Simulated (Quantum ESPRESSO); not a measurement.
# MnSe (Fm-3m) in Quantum ESPRESSO: a series of runs

Runs on MnSe. Level: PBEsol+U. Tasks: projected density of states, single point.

Everything below comes from runs of Quantum ESPRESSO 7.5. Logs are shortened: lines on timing, memory, paths and dates and some standing lists are left out, and cuts for length are marked.

### 1 Starting point

The structure is cubic, space group Fm-3m (No. 225). The conventional cell has a = 5.448 Å, b = 5.448 Å, c = 5.448 Å, α = 90.00°, β = 90.00°, γ = 90.00°. Mn (site symmetry m-3m) has 6 Se at 2.72 Å as nearest neighbours. Se (site symmetry m-3m) has 6 Mn at 2.72 Å as nearest neighbours.

### 2 Projected density of states, PBEsol+U, collinear spin, antiferromagnetic start

File pw.in:

```
&CONTROL
  calculation = 'scf'
  prefix = 'pwscf'
  outdir = './tmp'
  pseudo_dir = './pseudo'
  tprnfor = .true.
  tstress = .true.
  disk_io = 'low'
/
&SYSTEM
  ibrav = 0
  nat = 4
  ntyp = 4
  ecutwfc = 45
  ecutrho = 360
  nbnd = 33
  occupations = 'smearing'
  smearing = 'gaussian'
  degauss = 0.00367493
  nspin = 2
  starting_magnetization(1) = 0.3333
  starting_magnetization(2) = 0
  starting_magnetization(3) = -0.3333
  starting_magnetization(4) = -0
/
&ELECTRONS
  conv_thr = 1.6d-07
  electron_maxstep = 120
  mixing_beta = 0.3
  mixing_ndim = 12
/
ATOMIC_SPECIES
Mn1   54.9380 mn_pbesol_v1.5.uspp.F.UPF
Se1   78.9710 se_pbesol_v1.uspp.F.UPF
Mn2   54.9380 mn_pbesol_v1.5.uspp.F.UPF
Se2   78.9710 se_pbesol_v1.uspp.F.UPF
CELL_PARAMETERS angstrom
   0.0000000000    5.4479991600    5.4479991600
   2.7239995800    0.0000000000    2.7239995800
   2.7239995800    2.7239995800    0.0000000000
ATOMIC_POSITIONS crystal
Mn1    0.0000000000    0.0000000000    0.0000000000
Se1    0.2500000000    0.5000000000    0.5000000000
Mn2    0.5000000000    0.0000000000    0.0000000000
Se2    0.7500000000    0.5000000000    0.5000000000
K_POINTS automatic
3 3 3 0 0 0
HUBBARD {atomic}
U Mn1-3d 4.0
U Mn2-3d 4.0
```

File nscf.in:

```
&CONTROL
  calculation = 'nscf'
  prefix = 'pwscf'
  outdir = './tmp'
  pseudo_dir = './pseudo'
  disk_io = 'low'
/
&SYSTEM
  ibrav = 0
  nat = 4
  ntyp = 4
  ecutwfc = 45
  ecutrho = 360
  nbnd = 33
  occupations = 'tetrahedra_opt'
  nspin = 2
  starting_magnetization(1) = 0.3333
  starting_magnetization(2) = 0
  starting_magnetization(3) = -0.3333
  starting_magnetization(4) = -0
/
&ELECTRONS
  conv_thr = 1d-08
  electron_maxstep = 120
  mixing_beta = 0.3
  mixing_ndim = 12
/
ATOMIC_SPECIES
Mn1   54.9380 mn_pbesol_v1.5.uspp.F.UPF
Se1   78.9710 se_pbesol_v1.uspp.F.UPF
Mn2   54.9380 mn_pbesol_v1.5.uspp.F.UPF
Se2   78.9710 se_pbesol_v1.uspp.F.UPF
CELL_PARAMETERS angstrom
   0.0000000000    5.4479991600    5.4479991600
   2.7239995800    0.0000000000    2.7239995800
   2.7239995800    2.7239995800    0.0000000000
ATOMIC_POSITIONS crystal
Mn1    0.0000000000    0.0000000000    0.0000000000
Se1    0.2500000000    0.5000000000    0.5000000000
Mn2    0.5000000000    0.0000000000    0.0000000000
Se2    0.7500000000    0.5000000000    0.5000000000
K_POINTS automatic
5 5 5 0 0 0
HUBBARD {atomic}
U Mn1-3d 4.0
U Mn2-3d 4.0
```

File projwfc.in:

```
&PROJWFC
  prefix = 'pwscf'
  outdir = './tmp'
  filpdos = 'p'
  Emin = -6
  Emax = 19
  DeltaE = 0.05
/
```

Potentials or basis: GBRV 1.5 PBEsol.

Command:

```bash
$ OMP_NUM_THREADS=1 pw.x -in pw.in > pw.out
$ OMP_NUM_THREADS=1 pw.x -in nscf.in > nscf.out
$ OMP_NUM_THREADS=1 projwfc.x -in projwfc.in > projwfc.out
```

pw.out:

```text
This program is part of the open-source Quantum ESPRESSO suite
     for quantum simulation of materials; please cite
[... 9 lines left out ...]
     --------------------
     sticks:   dense  smooth     PW     G-vecs:    dense   smooth      PW
     Sum        2619    1319    389                62693    22293    3579

     Using Slab Decomposition

     bravais-lattice index     =            0
     lattice parameter (alat)  =      14.5596  a.u.
     unit-cell volume          =     545.6042 (a.u.)^3
     number of atoms/cell      =            4
     number of atomic types    =            4
     number of electrons       =        42.00
     number of Kohn-Sham states=           33
     kinetic-energy cutoff     =      45.0000  Ry
     charge density cutoff     =     360.0000  Ry
     scf convergence threshold =      1.6E-07
     mixing beta               =       0.3000
     number of iterations used =           12  plain     mixing
     Exchange-correlation= SLA  PW   PSX  PSC
                           (   1   4  10   8   0   0   0)
     Hubbard projectors: atomic
     Hubbard parameters of DFT+U (Dudarev formulation) in eV:
     U(Mn1-3d) =  4.0000
     U(Mn2-3d) =  4.0000

     Internal variables: lda_plus_u =T, lda_plus_u_kind = 0

     Internal variables: orbital_resolved =F, hub_pot_fix =F, apply_U = F

     celldm(1)=  14.559649  celldm(2)=   0.000000  celldm(3)=   0.000000
     celldm(4)=   0.000000  celldm(5)=   0.000000  celldm(6)=   0.000000

     crystal axes: (cart. coord. in units of alat)
               a(1) = (   0.000000   0.707107   0.707107 )
               a(2) = (   0.353553   0.000000   0.353553 )
               a(3) = (   0.353553   0.353553   0.000000 )

     reciprocal axes: (cart. coord. in units 2 pi/alat)
               b(1) = ( -0.707107  0.707107  0.707107 )
               b(2) = (  1.414214 -1.414214  1.414214 )
               b(3) = (  1.414214  1.414214 -1.414214 )

     PseudoPot. # 1 for Mn read from file:
     mn_pbesol_v1.5.uspp.F.UPF
     Pseudo is Ultrasoft + core correction, Zval = 15.0
     Generated by new atomic code, or converted to UPF format
     Using radial grid of  859 points,  6 beta functions with:
                l(1) =   0
                l(2) =   0
                l(3) =   1
                l(4) =   1
                l(5) =   2
                l(6) =   2
     Q(r) pseudized with  8 coefficients,  rinner =    0.950   0.950   0.950
                                                       0.950   0.950

     PseudoPot. # 2 for Se read from file:
     se_pbesol_v1.uspp.F.UPF
     Pseudo is Ultrasoft + core correction, Zval =  6.0
     Generated by new atomic code, or converted to UPF format
     Using radial grid of  877 points,  6 beta functions with:
                l(1) =   0
                l(2) =   0
                l(3) =   1
                l(4) =   1
                l(5) =   2
                l(6) =   2
     Q(r) pseudized with  8 coefficients,  rinner =    1.300   1.300   1.300
                                                       1.300   1.300

     PseudoPot. # 3 for Mn read from file:
     mn_pbesol_v1.5.uspp.F.UPF
     Pseudo is Ultrasoft + core correction, Zval = 15.0
     Generated by new atomic code, or converted to UPF format
     Using radial grid of  859 points,  6 beta functions with:
                l(1) =   0
                l(2) =   0
                l(3) =   1
                l(4) =   1
                l(5) =   2
                l(6) =   2
     Q(r) pseudized with  8 coefficients,  rinner =    0.950   0.950   0.950
                                                       0.950   0.950

     PseudoPot. # 4 for Se read from file:
     se_pbesol_v1.uspp.F.UPF
     Pseudo is Ultrasoft + core correction, Zval =  6.0
     Generated by new atomic code, or converted to UPF format
     Using radial grid of  877 points,  6 beta functions with:
                l(1) =   0
                l(2) =   0
                l(3) =   1
                l(4) =   1
                l(5) =   2
                l(6) =   2
     Q(r) pseudized with  8 coefficients,  rinner =    1.300   1.300   1.300
                                                       1.300   1.300

     atomic species   valence    mass     pseudopotential
     Mn1              15.00    54.93800     Mn( 1.00)
     Se1               6.00    78.97100     Se( 1.00)
     Mn2              15.00    54.93800     Mn( 1.00)
     Se2               6.00    78.97100     Se( 1.00)

     Starting magnetic structure
     atomic species   magnetization
     Mn1             0.333
     Se1             0.000
     Mn2            -0.333
     Se2            -0.000
[... 110 lines left out ...]

     Self-consistent Calculation

     iteration #  1     ecut=    45.00 Ry     beta= 0.30
     Davidson diagonalization with overlap
     ethr =  1.00E-02,  avg # of iterations =  4.8

     =================== HUBBARD OCCUPATIONS ===================
     ------------------------ ATOM    1 ------------------------
     Tr[ns(  1)] (up, down, total) =   4.89972  0.26599  5.16571
     Atomic magnetic moment for atom   1 =   4.63373
     SPIN  1
     eigenvalues:
       0.978  0.979  0.979  0.982  0.982
     eigenvectors (columns):
      -0.000 -0.050 -0.045 -0.176 -0.982
      -0.577 -0.170  0.797 -0.052 -0.019
       0.577 -0.775  0.251 -0.042  0.036
       0.000  0.045 -0.050 -0.982  0.176
[... 194 lines left out ...]
     iteration # 13     ecut=    45.00 Ry     beta= 0.30
     Davidson diagonalization with overlap
     ethr =  4.94E-10,  avg # of iterations =  2.8

     negative rho (up, down):  3.130E-04 3.130E-04

     Magnetic moment per site  (integrated on atomic sphere of radius R)
     atom   1 (R=0.146)  charge= 13.3146  magn=  4.4496
     atom   2 (R=0.146)  charge=  4.4140  magn= -0.0000
     atom   3 (R=0.146)  charge= 13.3146  magn= -4.4496
     atom   4 (R=0.146)  charge=  4.4140  magn= -0.0000

     End of self-consistent calculation

     =================== HUBBARD OCCUPATIONS ===================
     ------------------------ ATOM    1 ------------------------
     Tr[ns(  1)] (up, down, total) =   4.98393  0.49331  5.47724
     Atomic magnetic moment for atom   1 =   4.49062
     SPIN  1
     eigenvalues:
       0.995  0.995  0.998  0.998  0.998
     eigenvectors (columns):
      -0.540 -0.840  0.000  0.047  0.043
      -0.024  0.046 -0.577 -0.175  0.796
      -0.052  0.002  0.577 -0.777  0.246
       0.840 -0.540 -0.000 -0.043  0.047
       0.028  0.044  0.577  0.601  0.550
     occupation matrix ns (before diag.):
       0.995  0.000 -0.000  0.000  0.000
       0.000  0.998  0.000  0.000  0.000
[... 39 lines left out ...]
     eigenvectors (columns):
      -0.557 -0.828  0.000  0.048  0.042
      -0.023  0.047 -0.577 -0.151  0.801
      -0.052  0.004  0.577 -0.769  0.270
       0.828 -0.557 -0.000 -0.042  0.048
       0.029  0.043  0.577  0.618  0.531
     occupation matrix ns (before diag.):
       0.995  0.000 -0.000  0.000  0.000
       0.000  0.998  0.000  0.000  0.000
      -0.000  0.000  0.998  0.000 -0.000
       0.000  0.000  0.000  0.995 -0.000
       0.000  0.000 -0.000 -0.000  0.998

     Number of occupied Hubbard levels =   10.9545

 ------ SPIN UP ------------

          k = 0.0000 0.0000 0.0000 (  2815 PWs)   bands (ev):

   -72.7669 -67.7370 -41.6337 -41.6126 -41.6126 -36.7069 -36.6943 -36.6943
    -4.6743  -3.4934   2.5329   3.3770   3.3770   3.9485   3.9485   4.7086
     8.1214   8.1214   8.3533   8.3533   8.3553  10.9597  11.7743  11.7743
    11.8658  12.1985  12.3898  12.3898  14.8040  14.8040  17.9468  18.3284
    18.3284
[... 11 lines left out ...]
   -72.7668 -67.7368 -41.6333 -41.6150 -41.6132 -36.7063 -36.6977 -36.6951
    -3.7803  -3.5640   2.9043   3.3364   3.4994   3.7385   4.0560   4.7130
     5.5815   6.9960   7.0382   7.3251   8.1311  11.1327  11.3452  12.0779
    12.1788  12.4147  12.4228  13.3952  15.3134  15.6301  15.8130  17.5335
    18.0432

          k =-0.0000-0.9428 0.9428 (  2782 PWs)   bands (ev):

   -72.7667 -67.7368 -41.6331 -41.6150 -41.6150 -36.7061 -36.6975 -36.6974
    -3.3977  -3.3976   3.1342   3.3257   3.4821   3.7827   3.8581   4.7982
     5.2719   5.4616   6.0438   7.2834   7.8517  11.1125  11.8467  11.9831
    12.1627  12.2755  13.1243  14.3016  14.7912  16.4382  17.3233  17.4659
    17.6043

          k =-0.2357 0.2357 0.2357 (  2798 PWs)   bands (ev):

   -72.7670 -67.7368 -41.6336 -41.6126 -41.6126 -36.7068 -36.6943 -36.6943
    -4.4328  -3.8528   3.0412   3.3923   3.3923   3.9506   3.9506   5.0007
     6.6329   7.6429   7.6429   8.9155   8.9155  11.5058  11.6521  11.6521
    12.2332  12.2332  12.5381  13.0453  15.7255  15.7255  16.6257  17.3469
    17.6415

          k = 0.2357 0.7071-0.2357 (  2766 PWs)   bands (ev):

   -72.7669 -67.7367 -41.6332 -41.6150 -41.6132 -36.7064 -36.6977 -36.6951
    -3.9414  -3.3853   3.0800   3.3170   3.4808   3.8067   4.0583   4.9159
     5.2822   5.9056   7.1156   7.8279   8.1586  11.3444  11.4841  11.7868
    12.3387  12.3451  12.9735  13.9024  14.9944  16.2329  16.7230  17.2886
    17.6230

 ------ SPIN DOWN ----------

          k = 0.0000 0.0000 0.0000 (  2815 PWs)   bands (ev):

   -72.7670 -67.7369 -41.6337 -41.6127 -41.6127 -36.7068 -36.6942 -36.6942
    -4.6743  -3.4934   2.5329   3.3769   3.3769   3.9485   3.9485   4.7085
     8.1214   8.1214   8.3533   8.3533   8.3553  10.9597  11.7744  11.7744
    11.8659  12.1985  12.3898  12.3898  14.8040  14.8040  17.9468  18.3284
    18.3284
[... 11 lines left out ...]
   -72.7669 -67.7367 -41.6333 -41.6151 -41.6133 -36.7062 -36.6976 -36.6950
    -3.7803  -3.5640   2.9042   3.3364   3.4993   3.7384   4.0559   4.7129
     5.5814   6.9960   7.0382   7.3251   8.1311  11.1327  11.3453  12.0779
    12.1788  12.4148  12.4228  13.3952  15.3134  15.6301  15.8131  17.5335
    18.0432

          k =-0.0000-0.9428 0.9428 (  2782 PWs)   bands (ev):

   -72.7668 -67.7367 -41.6331 -41.6151 -41.6150 -36.7060 -36.6974 -36.6974
    -3.3977  -3.3976   3.1342   3.3257   3.4821   3.7826   3.8581   4.7982
     5.2719   5.4616   6.0438   7.2834   7.8517  11.1126  11.8467  11.9831
    12.1627  12.2756  13.1243  14.3016  14.7912  16.4382  17.3233  17.4659
    17.6043

          k =-0.2357 0.2357 0.2357 (  2798 PWs)   bands (ev):

   -72.7671 -67.7368 -41.6337 -41.6127 -41.6127 -36.7068 -36.6942 -36.6942
    -4.4328  -3.8528   3.0411   3.3923   3.3923   3.9505   3.9505   5.0006
     6.6329   7.6429   7.6429   8.9155   8.9155  11.5058  11.6522  11.6522
    12.2333  12.2333  12.5381  13.0453  15.7255  15.7255  16.6257  17.3469
    17.6415

          k = 0.2357 0.7071-0.2357 (  2766 PWs)   bands (ev):

   -72.7669 -67.7367 -41.6333 -41.6151 -41.6133 -36.7063 -36.6976 -36.6950
    -3.9414  -3.3853   3.0800   3.3170   3.4808   3.8066   4.0582   4.9159
     5.2822   5.9055   7.1156   7.8278   8.1586  11.3444  11.4841  11.7868
    12.3387  12.3451  12.9736  13.9024  14.9944  16.2329  16.7231  17.2885
    17.6229

     the Fermi energy is    10.1945 ev

!    total energy              =    -508.68138273 Ry
     estimated scf accuracy    <          4.4E-09 Ry
     smearing contrib. (-TS)   =      -0.00000000 Ry
     internal energy E=F+TS    =    -508.68138273 Ry

     The total energy is F=E-TS. E is the sum of the following terms:
     one-electron contribution =    -280.89667039 Ry
     hartree contribution      =     154.51206646 Ry
     xc contribution           =    -111.85078353 Ry
     ewald contribution        =    -270.57218067 Ry
     Hubbard energy            =       0.12618539 Ry

     total magnetization       =     0.00 Bohr mag/cell
     absolute magnetization    =     9.45 Bohr mag/cell

     convergence has been achieved in  13 iterations

     negative rho (up, down):  3.130E-04 3.130E-04

     Forces acting on atoms (cartesian axes, Ry/au):

     atom    1 type  1   force =    -0.00000085    0.00000085    0.00000085
     atom    2 type  2   force =     0.00000022   -0.00000022   -0.00000022
     atom    3 type  3   force =     0.00000008   -0.00000008   -0.00000008
     atom    4 type  4   force =     0.00000055   -0.00000055   -0.00000055

     Total force =     0.000002     Total SCF correction =     0.000007
     SCF correction compared to forces is large: reduce conv_thr to get better values

     Computing stress (Cartesian axis) and pressure

     negative rho (up, down):  3.130E-04 3.130E-04
          total   stress  (Ry/bohr**3)                   (kbar)     P=       13.17
   0.00008949   0.00005154   0.00005154           13.17        7.58        7.58
   0.00005154   0.00008949  -0.00005154            7.58       13.17       -7.58
   0.00005154  -0.00005154   0.00008949            7.58       -7.58       13.17

=------------------------------------------------------------------------------=
   JOB DONE.
=------------------------------------------------------------------------------=
```

Run time: 2.8 min. Hardware: 1 thread of Arm Neoverse V1, shared host; peak memory 0.31 GiB.

The run converged, but a check on its numbers failed (symmetry, net force, bounds or a known fault of this set-up), so they aren't taken as properties of the crystal.

Caveat: the k mesh is coarse (spacing up to 0.67 Å⁻¹), so the values aren't converged; the result breaks the symmetry of the cell; an odd mesh through Γ misses points on the zone boundary, where band edges often lie.

(Part 1 of 2 ends here.)
